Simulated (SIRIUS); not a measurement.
Set up this calculation in SIRIUS 7.10.0, as the native input.

```
Task                                        : single point
Functional                                  : PBEsol
Potentials or basis                         : PseudoDojo 0.4.1 PBEsol standard (scalar relativistic)
Cutoff                                      : 1177 eV
Density cutoff                              : 4707 eV
k mesh                                      : 9 × 9 × 4
Occupations                                 : fermi-dirac, width 0.05 eV
Spin                                        : no spin polarisation
Libxc names                                 : ["XC_GGA_X_PBE_SOL", "XC_GGA_C_PBE_SOL"]
Energy tol                                  : 1e-08 Ha
Density tol                                 : 1e-06
Mixer                                       : anderson
Mixing beta                                 : 0.7
Max scf                                     : 100
Radial cutoff for the potentials' integrals : 6.5 bohr
```

The system is TaSe2.

```
Ta Se
1.0
     3.50985    0.00000    0.00000
    -1.75492    3.03962    0.00000
     0.00000    0.00000    6.59960
Ta Se
1 2
Direct
  0.00000 0.00000 0.00000
  0.33333 0.66667 0.24661
  0.66667 0.33333 0.75339
```

The cell is a database's computed one.

These files were run (other wordings do the same):

sirius.json

```json
{
  "control": {
    "processing_unit": "cpu",
    "verbosity": 2,
    "num_bands_to_print": 32,
    "print_forces": true,
    "print_stress": true
  },
  "parameters": {
    "electronic_structure_method": "pseudopotential",
    "xc_functionals": ["XC_GGA_X_PBE_SOL", "XC_GGA_C_PBE_SOL"],
    "gk_cutoff": 9.3,
    "pw_cutoff": 18.6,
    "ngridk": [9, 9, 4],
    "shiftk": [0, 0, 0],
    "smearing": "fermi_dirac",
    "smearing_width": 0.0018374661,
    "num_bands": 32,
    "num_mag_dims": 0,
    "num_dft_iter": 100,
    "energy_tol": 1e-08,
    "density_tol": 1e-06
  },
  "iterative_solver": {
    "type": "davidson",
    "min_tolerance": 1e-09,
    "tolerance_scale": [0.1, 0.25]
  },
  "mixer": {
    "type": "anderson",
    "beta": 0.7,
    "max_history": 8
  },
  "settings": {
    "tol_ne": 1e-10,
    "pseudo_grid_cutoff": 6.5
  },
  "unit_cell": {
    "lattice_vectors": [
      [6.632650851519, 0.0, 0.0],
      [-3.316325425854, 5.744044131857, 0.0],
      [0.0, 0.0, 12.471434358895]
    ],
    "atom_coordinate_units": "lattice",
    "atom_types": ["Ta", "Se"],
    "atom_files": {
      "Ta": "Ta.json",
      "Se": "Se.json"
    },
    "atoms": {
      "Ta": [
        [0.0, 0.0, 0.0]
      ],
      "Se": [
        [0.3333333333, 0.6666666667, 0.24660727],
        [0.6666666667, 0.3333333333, 0.75339273]
      ]
    }
  }
}
```

Potentials or basis: PseudoDojo 0.4.1 PBEsol standard (scalar relativistic).

Run with:

```console
$ upf_to_json Ta.upf
$ upf_to_json Se.upf
$ OMP_NUM_THREADS=1 sirius.scf --input=sirius.json --output=out.json --task=0
```

It gave:

```json
{
  "Pressure": "-2.5 GPa",
  "Largest force": "0.026 eV/Å",
  "Band gap on the k mesh": "none (metal or under the smearing width)"
}
```

Caveat: this functional lacks dispersion, which binds the layers, so the pressure and a relaxed spacing across them are unreliable.

Wall time 4.5 min on 1 thread of Arm Neoverse V2 (shared host), peak memory 0.95 GiB.
